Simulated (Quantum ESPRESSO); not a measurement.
# GaN (Fm-3m) in Quantum ESPRESSO: a series of runs, part 2 of 2

Quantum ESPRESSO 7.5. Earlier steps stand in the parts before.

## 3. Energy-loss spectrum, PBE

Input file pw.in:

```
&CONTROL
  calculation = 'scf'
  prefix = 'pwscf'
  outdir = './tmp'
  pseudo_dir = './pseudo'
  tprnfor = .true.
  tstress = .true.
  disk_io = 'low'
/
&SYSTEM
  ibrav = 0
  nat = 2
  ntyp = 2
  ecutwfc = 84
  nbnd = 15
  occupations = 'smearing'
  smearing = 'fd'
  degauss = 0.00367493
/
&ELECTRONS
  conv_thr = 4d-10
  electron_maxstep = 120
  mixing_beta = 0.5
  mixing_mode = 'local-TF'
  diago_david_ndim = 4
/
ATOMIC_SPECIES
Ga    69.7230 Ga.upf
N     14.0070 N.upf
CELL_PARAMETERS angstrom
   0.0000000000    2.1352350000    2.1352350000
   2.1352350000    0.0000000000    2.1352350000
   2.1352350000    2.1352350000    0.0000000000
ATOMIC_POSITIONS angstrom
Ga     0.0000000000    0.0000000000    0.0000000000
N      2.1352350000    2.1352350000    2.1352350000
K_POINTS automatic
6 6 6 1 1 1
```

Input file scf2.in:

```
&CONTROL
  calculation = 'scf'
  prefix = 'pwscf'
  outdir = './tmp'
  pseudo_dir = './pseudo'
  tprnfor = .true.
  tstress = .true.
  disk_io = 'low'
/
&SYSTEM
  ibrav = 0
  nat = 2
  ntyp = 2
  ecutwfc = 84
  nbnd = 15
  occupations = 'fixed'
/
&ELECTRONS
  conv_thr = 1d-11
  electron_maxstep = 120
  mixing_beta = 0.5
  mixing_mode = 'local-TF'
  diago_david_ndim = 4
  startingpot = 'file'
  startingwfc = 'file'
/
ATOMIC_SPECIES
Ga    69.7230 Ga.upf
N     14.0070 N.upf
CELL_PARAMETERS angstrom
   0.0000000000    2.1352350000    2.1352350000
   2.1352350000    0.0000000000    2.1352350000
   2.1352350000    2.1352350000    0.0000000000
ATOMIC_POSITIONS angstrom
Ga     0.0000000000    0.0000000000    0.0000000000
N      2.1352350000    2.1352350000    2.1352350000
K_POINTS automatic
6 6 6 1 1 1
```

Input file eels.in:

```
&LR_INPUT
  prefix = 'pwscf'
  outdir = './tmp'
  restart_step = 5000
  restart = .false.
/
&LR_CONTROL
  calculator = 'lanczos'
  approximation = 'TDDFT'
  q1 = 0
  q2 = 0
  q3 = 0.02402983637
  itermax = 800
/
```

Input file spectrum.in:

```
&LR_INPUT
  prefix = 'pwscf'
  outdir = './tmp'
  eels = .true.
  itermax0 = 800
  itermax = 20000
  extrapolation = 'osc'
  epsil = 0.05
  units = 1
  start = 0
  end = 40
  increment = 0.2
/
```

Input file spectrum_short.in:

```
&LR_INPUT
  prefix = 'pwscf'
  outdir = './tmp'
  eels = .true.
  itermax0 = 532
  itermax = 20000
  extrapolation = 'osc'
  epsil = 0.05
  units = 1
  start = 0
  end = 40
  increment = 0.2
/
```

Potentials or basis: PseudoDojo 0.4.1 SR PBE standard.

Launch:

```console
OMP_NUM_THREADS=1 pw.x -in pw.in > pw.out
OMP_NUM_THREADS=1 pw.x -in scf2.in > scf2.out
OMP_NUM_THREADS=1 turbo_eels.x -in eels.in > eels.out
OMP_NUM_THREADS=1 turbo_spectrum.x -in spectrum.in > spectrum.out
OMP_NUM_THREADS=1 turbo_spectrum.x -in spectrum_short.in > spectrum_short.out
```

pw.out:

```text
This program is part of the open-source Quantum ESPRESSO suite
     for quantum simulation of materials; please cite
[... 9 lines left out ...]
     --------------------
     sticks:   dense  smooth     PW     G-vecs:    dense   smooth      PW
     Sum         745     745    241                13635    13635    2421

     Using Slab Decomposition

     bravais-lattice index     =            0
     lattice parameter (alat)  =       5.7064  a.u.
     unit-cell volume          =     131.3904 (a.u.)^3
     number of atoms/cell      =            2
     number of atomic types    =            2
     number of electrons       =        18.00
     number of Kohn-Sham states=           15
     kinetic-energy cutoff     =      84.0000  Ry
     charge density cutoff     =     336.0000  Ry
     scf convergence threshold =      4.0E-10
     mixing beta               =       0.5000
     number of iterations used =            8  local-TF  mixing
     Exchange-correlation= PBE
[... 239 lines left out ...]

          k =-0.5303 0.1768-0.0589 (  1704 PWs)   bands (ev):

    -1.6690  -0.5026  -0.3299  -0.2497  -0.1887   1.3912   7.7474  10.4089
    11.2889  17.0664  22.5338  23.6880  26.0452  28.5288  36.7436

          k =-0.4125 0.0589 0.0589 (  1705 PWs)   bands (ev):
[... 51 lines left out ...]
    -1.1255  -0.5068  -0.4730  -0.3355  -0.2081   0.8352   6.1915  11.3782
    13.0812  19.3360  20.6759  23.6736  24.3014  31.5221  33.8683

     the Fermi energy is    14.2823 ev

!    total energy              =    -173.69121438 Ry
     estimated scf accuracy    <          1.0E-10 Ry
     smearing contrib. (-TS)   =      -0.00000008 Ry
     internal energy E=F+TS    =    -173.69121430 Ry

     The total energy is F=E-TS. E is the sum of the following terms:
     one-electron contribution =     -33.75249272 Ry
     hartree contribution      =      35.98524320 Ry
     xc contribution           =     -48.15121075 Ry
     ewald contribution        =    -127.77275404 Ry

     convergence has been achieved in  10 iterations

     Forces acting on atoms (cartesian axes, Ry/au):

     atom    1 type  1   force =    -0.00000000    0.00000000    0.00000000
     atom    2 type  2   force =     0.00000000    0.00000000   -0.00000000

     Total force =     0.000000     Total SCF correction =     0.000000

     Computing stress (Cartesian axis) and pressure

          total   stress  (Ry/bohr**3)                   (kbar)     P=       -2.21
  -0.00001505   0.00000000   0.00000000           -2.21        0.00        0.00
   0.00000000  -0.00001505   0.00000000            0.00       -2.21        0.00
   0.00000000   0.00000000  -0.00001505            0.00        0.00       -2.21

=------------------------------------------------------------------------------=
   JOB DONE.
=------------------------------------------------------------------------------=
```

scf2.out:

```text
This program is part of the open-source Quantum ESPRESSO suite
     for quantum simulation of materials; please cite
[... 9 lines left out ...]
     --------------------
     sticks:   dense  smooth     PW     G-vecs:    dense   smooth      PW
     Sum         745     745    241                13635    13635    2421
[... 293 lines left out ...]
  -0.00001451  -0.00000000  -0.00000000           -2.13       -0.00       -0.00
  -0.00000000  -0.00001451   0.00000000           -0.00       -2.13        0.00
   0.00000000   0.00000000  -0.00001451            0.00        0.00       -2.13

=------------------------------------------------------------------------------=
   JOB DONE.
=------------------------------------------------------------------------------=
```

eels.out:

```text
This program is part of the open-source Quantum ESPRESSO suite
     for quantum simulation of materials; please cite
         "P. Giannozzi et al., J. Phys.:Condens. Matter 21 395502 (2009);
         "P. Giannozzi et al., J. Phys.:Condens. Matter 29 465901 (2017);
         "P. Giannozzi et al., J. Chem. Phys. 152 154105 (2020);
     in publications or presentations arising from this work. More details at

[... 391 lines left out ...]
     gamma(00000800)= 42.250530
     z1=       1 -0.101564674926847E-03 -0.381111211473926E-11
     End of Lanczos iterations

     Finished linear response calculation...

     US routines

     EELS routines

=------------------------------------------------------------------------------=
   JOB DONE.
=------------------------------------------------------------------------------=
```

It took 27 min on 1 thread of Arm Neoverse V1, shared host; peak memory 0.57 GiB.

Results:

```yaml
Free_energy: -2363.1894 eV
Pressure: -0.2 GPa
Peak_of_the_energy-loss_function: 20.4 eV
```

Energy-loss function at q = [0.0, 0.0, 0.05] (Å⁻¹, cartesian):
| energy (eV) | loss |
| --- | --- |
| 0.0 | 0.000 |
| 1.8 | 0.008 |
| 3.4 | 0.022 |
| 5.2 | 0.053 |
| 7.0 | 0.112 |
| 8.6 | 0.213 |
| 10.4 | 0.193 |
| 12.2 | 0.234 |
| 13.8 | 0.319 |
| 15.6 | 0.480 |
| 17.4 | 0.881 |
| 19.0 | 1.444 |
| 20.8 | 1.707 |
| 22.4 | 1.241 |
| 24.2 | 1.104 |
| 26.0 | 1.247 |
| 27.6 | 1.080 |
| 29.4 | 0.846 |
| 31.2 | 0.623 |
| 32.8 | 0.502 |
| 34.6 | 0.485 |
| 36.4 | 0.374 |
| 38.0 | 0.280 |
| 39.8 | 0.309 |
